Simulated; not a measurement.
A relaxation computed with an electronic-structure code, from input to last step.

```yaml
crystal:
  lattice:
    - [4.57947466, 0.0, 0.0]
    - [0.0, 4.57947466, 0.0]
    - [0.0, 0.0, 4.57947466]
  atoms:
    - { symbol: Co, position: [0.13683062, 0.13683062, 0.13683062] }
    - { symbol: Co, position: [0.36316938, 0.86316938, 0.63683062] }
    - { symbol: Co, position: [0.63683062, 0.36316938, 0.86316938] }
    - { symbol: Co, position: [0.86316938, 0.63683062, 0.36316938] }
    - { symbol: Ge, position: [0.83980821, 0.83980821, 0.83980821] }
    - { symbol: Ge, position: [0.66019179, 0.16019179, 0.33980821] }
    - { symbol: Ge, position: [0.33980821, 0.66019179, 0.16019179] }
    - { symbol: Ge, position: [0.16019179, 0.33980821, 0.66019179] }
basis:
  ecutwfc: 420
kpoints:
  mp_grid: { grid: [4, 4, 4] }
hamiltonian:
  xc: pbe
scf:
  occupations: { method: gaussian, width: 0.1 }
  lower_state_search: "off"
output:
  forces: true
  stress: true
  eigenvalues: true
relax:
  adjacent_minimum: "off"
  f_tol: 0.04
  max_steps: 70
  cell: { stress_tol: 0.4 }
```

```bash
dft run input.yaml --threads 1 --pin off --max-ram 2560MiB --backend cpu --events-out ev --progress --plain --runs-dir out
```

The calculation used DFT PBE, scalar-relativistic, plane waves, PAW.

Of 4 frames 4 are shown, positions in Å and forces in eV/Å; the SCF threshold varies from step to step. Steps run on the plane waves of an earlier cell, with a Pulay correction in the pressure. The basis is chosen afresh for the last frame, the zero of the energies, and at times for earlier ones too; energy and pressure step there, also at an unchanged geometry. Spin polarisation was left out; whether the Co atoms would carry moments isn't shown by this run.

```xyz
8
Lattice="4.5795 0.0000 0.0000 0.0000 4.5795 0.0000 0.0000 0.0000 4.5795" Properties=species:S:1:pos:R:3:forces:R:3 pbc="T T T" step=1 free_energy_over_end_meV_per_atom=8.87 pressure_GPa=6.79
Co    0.6266    0.6266    0.6266    0.0564    0.0564    0.0564
Co    1.6631    3.9529    2.9163   -0.0564   -0.0564    0.0564
Co    2.9163    1.6631    3.9529    0.0564   -0.0564   -0.0564
Co    3.9529    2.9163    1.6631   -0.0564    0.0564   -0.0564
Ge    3.8459    3.8459    3.8459    0.0253    0.0253    0.0253
Ge    3.0233    0.7336    1.5561   -0.0253   -0.0253    0.0253
Ge    1.5561    3.0233    0.7336    0.0253   -0.0253   -0.0253
Ge    0.7336    1.5561    3.0233   -0.0253    0.0253   -0.0253
8
Lattice="4.6172 0.0000 0.0000 0.0000 4.6172 0.0000 0.0000 0.0000 4.6172" Properties=species:S:1:pos:R:3:forces:R:3 pbc="T T T" step=2 free_energy_over_end_meV_per_atom=1.06 pressure_GPa=2.01
Co    0.6299    0.6299    0.6299    0.0123    0.0123    0.0123
Co    1.6788    3.9874    2.9385   -0.0123   -0.0123    0.0123
Co    2.9385    1.6788    3.9874    0.0123   -0.0123   -0.0123
Co    3.9874    2.9385    1.6788   -0.0123    0.0123   -0.0123
Ge    3.8764    3.8764    3.8764    0.0138    0.0138    0.0138
Ge    3.0495    0.7409    1.5677   -0.0138   -0.0138    0.0138
Ge    1.5677    3.0495    0.7409    0.0138   -0.0138   -0.0138
Ge    0.7409    1.5677    3.0495   -0.0138    0.0138   -0.0138
8
Lattice="4.6336 0.0000 0.0000 0.0000 4.6336 0.0000 0.0000 0.0000 4.6336" Properties=species:S:1:pos:R:3:forces:R:3 pbc="T T T" step=3 free_energy_over_end_meV_per_atom=0.29 pressure_GPa=0.12
Co    0.6309    0.6309    0.6309   -0.0040   -0.0040   -0.0040
Co    1.6859    4.0027    2.9477    0.0040    0.0040   -0.0040
Co    2.9477    1.6859    4.0027   -0.0040    0.0040    0.0040
Co    4.0027    2.9477    1.6859    0.0040   -0.0040    0.0040
Ge    3.8900    3.8900    3.8900    0.0036    0.0036    0.0036
Ge    3.0605    0.7437    1.5732   -0.0036   -0.0036    0.0036
Ge    1.5732    3.0605    0.7437    0.0036   -0.0036   -0.0036
Ge    0.7437    1.5732    3.0605   -0.0036    0.0036   -0.0036
8
Lattice="4.6336 0.0000 0.0000 0.0000 4.6336 0.0000 0.0000 0.0000 4.6336" Properties=species:S:1:pos:R:3:forces:R:3 pbc="T T T" step=4 free_energy_over_end_meV_per_atom=0.00 pressure_GPa=0.15
Co    0.6309    0.6309    0.6309   -0.0042   -0.0042   -0.0042
Co    1.6859    4.0027    2.9477    0.0042    0.0042   -0.0042
Co    2.9477    1.6859    4.0027   -0.0042    0.0042    0.0042
Co    4.0027    2.9477    1.6859    0.0042   -0.0042    0.0042
Ge    3.8900    3.8900    3.8900    0.0035    0.0035    0.0035
Ge    3.0605    0.7437    1.5732   -0.0035   -0.0035    0.0035
Ge    1.5732    3.0605    0.7437    0.0035   -0.0035   -0.0035
Ge    0.7437    1.5732    3.0605   -0.0035    0.0035   -0.0035
```

Time: 34 s on 1 thread of Arm Neoverse V1 (shared host), peak memory 0.37 GiB.

The k mesh is coarse.